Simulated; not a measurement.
In2Te3:

```
Te In
1.0
    -2.23709    6.70678    3.22436
     2.23709   -6.70678    3.22436
     2.23709    6.70678   -3.22436
Te In
3 2
Direct
  0.37098 0.02343 0.34755
  0.97318 0.97318 0.00000
  0.67588 0.02343 0.65245
  0.07875 0.24005 0.83869
  0.40136 0.24005 0.16131
```

The cell is a database's computed one.

Base run:

- Program: an electronic-structure code
- Functional: LDA
- Potentials or basis: all-electron LAPW, scalar-relativistic
- Cutoff: 243 eV (chosen from the basis error)
- Basis error allowed: 0.002 eV/atom
- k mesh: 7 × 7 × 7
- Occupations: fermi-dirac, width 0.05 eV
- Spin: no spin polarisation

Its results: pressure -3.0 GPa; largest force 0.221 eV/Å.

Question: The run is repeated on the same cell with these changes: functional from LDA to PBEsol. What comes out?

Answer: Pressure -1.8 GPa; largest force 0.102 eV/Å.

PBEsol binds less tightly than LDA, so the same cell stands under more pressure.

Wall time of the runs with 5 atoms in the input: LDA band structure, 2.1 min; PBEsol band structure, 2.1 min. They ran on 4 threads of Arm Neoverse V2. This isn't a like-for-like benchmark. The hosts were shared with other jobs. The program was a development build.
